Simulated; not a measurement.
Runs of the program on SbAs. It takes space group R3m (No. 160, trigonal). The conventional cell has a = 4.065 Å, b = 4.065 Å, c = 11.150 Å, α = 90.00°, β = 90.00°, γ = 120.00°. Sb (site symmetry 3m) is surrounded by 3 As at 2.73 Å. As (site symmetry 3m) has 3 Sb at 2.73 Å as nearest neighbours. The cell is a database's computed one.

```csv
task,level,potentials or basis,spin,cell,k mesh,cutoff (eV),smearing,basis error allowed,gap on the mesh (eV),pressure (GPa),relaxed volume (Å³/atom),largest force (eV/Å)
band structure,revPBE,"all-electron LAPW, scalar-relativistic",off,as given,8 × 8 × 8,251,fermi-dirac 0.05 eV,0.001 eV/atom,-,2.2,-,(a)
relaxation of cell and atoms,PBEsol+D3(BJ),"all-electron LAPW, scalar-relativistic",off,relaxed,8 × 8 × 8,-,fermi-dirac 0.05 eV,0.001 eV/atom,-,0.0,(b),0.01
single point,PBE,"all-electron LAPW, scalar-relativistic",off,as given,8 × 8 × 8,251,gaussian 0.012 eV,0.001 eV/atom,none,1.2,-,0.16
single point,PBE,"all-electron LAPW, scalar-relativistic",off,as given,5 × 5 × 5,211,fermi-dirac 0.02 eV,0.004 eV/atom,0.14,0.8,-,0.04
single point,PBE,"all-electron LAPW, scalar-relativistic",off,as given,8 × 8 × 8,251,gaussian 0.017 eV,0.001 eV/atom,none,1.2,-,0.16
relaxation of cell and atoms,RPBE+D4,"all-electron LAPW, scalar-relativistic",off,relaxed,8 × 8 × 8,-,fermi-dirac 0.05 eV,0.001 eV/atom,-,0.0,24.09,-
single point,PBE,"all-electron LAPW, scalar-relativistic",off,as given,8 × 8 × 8,251,gaussian 0.018 eV,0.001 eV/atom,none,1.2,-,0.16
```

**Question.** Fill in the values left out.

**Answer.** (a) 0.18; (b) 23.73.

Caveats: spin-orbit coupling is left out, which moves the levels of the heavy elements (some runs); an odd mesh through Γ misses points on the zone boundary, where band edges often lie (some runs).

A k mesh can miss the band edges, and the runs leave out spin-orbit coupling on As, Sb.

A gap of «none» marks a metal or a gap under the smearing width.

Wall time of the runs with 2 atoms in the input: PBE single point (4 runs), 13 to 63 s each; revPBE band structure, 62 s; RPBE+D4 cell relaxation, 6.2 min; PBEsol+D3(BJ) cell relaxation, 6.5 min. They ran on one thread of Intel Xeon at 2.5 GHz (Skylake/Cascade Lake). Launch command: `dft run input.yaml --threads 1 --pin off --max-ram 3072MiB --backend cpu --events-out ev --progress --plain --runs-dir out`. The times give a sense of scale, and aren't a controlled comparison. The hosts were shared with other jobs. The program was a development build.
